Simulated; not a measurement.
## CaNi3: equation of state with PBEsol+D3(BJ)

Crystal: CaNi3.

```xyz
12
Lattice="2.4886 1.4368 7.9971 -2.4886 1.4368 7.9971 0.0000 -2.8736 7.9971" Properties=species:S:1:pos:R:3 pbc="T T T"
Ni    0.0000    0.0000   11.9956
Ni    0.0000    0.0000    7.9779
Ni    0.0000    0.0000   16.0133
Ni    1.2382   -0.7149    9.9408
Ni    0.0000    1.4297    9.9408
Ni   -1.2382   -0.7149    9.9408
Ni   -1.2382    0.7149   14.0504
Ni    0.0000   -1.4297   14.0504
Ni    1.2382    0.7149   14.0504
Ca    0.0000    0.0000    0.0000
Ca    0.0000    0.0000    3.3661
Ca    0.0000    0.0000   20.6251
```

The cell is a database's computed one.

```json
{
  "Program": "unnamed code",
  "Task": "equation of state",
  "Functional": "PBEsol",
  "Dispersion": "D3(BJ)",
  "Potentials or basis": "built-in PAW",
  "Cutoff": "420 eV",
  "Density cutoff": "1680 eV",
  "k mesh": "6 × 6 × 6",
  "Occupations": "fermi-dirac, width 0.05 eV",
  "Spin": "collinear spin, ferromagnetic start",
  "Starting moments": "[1.0, 1.0, 1.0, 1.0, 1.0, 1.0, 1.0, 1.0, 1.0, 0.0, 0.0, 0.0] μB"
}
```

```
Equilibrium volume                        : 13.36 Å³/atom (rough: see the caveat)
Bulk modulus at fixed shape and positions : 138 GPa (rough)
```

Energy against volume, from the lowest point:
```
volume (Å³/atom)  energy (meV/atom)
          13.439               0.00
          13.725               3.82
          14.011              12.18
          14.297              24.55
          14.583              40.49
          14.869              59.58
          15.155              81.45
```

All runs of the series together: 9.1 min on 2 threads of Arm Neoverse V2, on a shared host.

Caveat: the minimum lies near or beyond the end of the volumes run; the cell was scaled at fixed shape and fractional positions, which overstates the stiffness of a crystal with free parameters, most of all of layers and chains.
